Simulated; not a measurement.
**Two-dimensional strain map in InGaP$_{2}$**

Theory: DFT PBEsol, scalar-relativistic, plane waves, PAW. The runs took a 420 eV cutoff, a Γ-centred 12×12×12 mesh and Gaussian smearing (0.05 eV). No spin polarisation. Energies are free energies at this smearing, counted from the undisturbed cell; pressure is positive in compression.

Zero of the scan (as given, not relaxed at this level; it stands at -2.6 GPa, and it needn't be the usual structure):

```xyz
4
Lattice="2.0274 1.1705 6.6343 -2.0274 1.1705 6.6343 0.0000 -2.3410 6.6343" Properties=species:S:1:pos:R:3 pbc="T T T"
In    0.0000    0.0000    9.9564
Ga    0.0000    0.0000    0.0044
P     0.0000    0.0000    2.3799
P     0.0000    0.0000   12.5381
```

The cell is strained by p along both x and y and by q along z, fractional coordinates fixed. Points are written (p, q).

Energy above the undisturbed cell in meV/atom (a dash: not computed):

```csv
p \ q,-0.050,-0.025,0.000,0.025,0.050
-0.050,70.6,?,35.6,42.8,?
-0.025,21.7,–,–,–,–
0.000,15.0,–,0.0,–,43.3
0.050,92.5,–,?,–,145.3
```

Question: Fill in the withheld energies.

Answer: (-0.050, -0.025): 43.5; (-0.050, 0.050): 61.6; (0.050, 0.000): 91.1.

Cost: 12 of the runs behind this (PBEsol single point; inputs of 4 atoms) needed 10 to 53 s of wall time each (median 36 s), on 1 to 2 threads of Intel Xeon 6975P-C (Granite Rapids) or Intel Xeon Platinum 8488C (Sapphire Rapids). The hosts were shared, and the program was a development build.
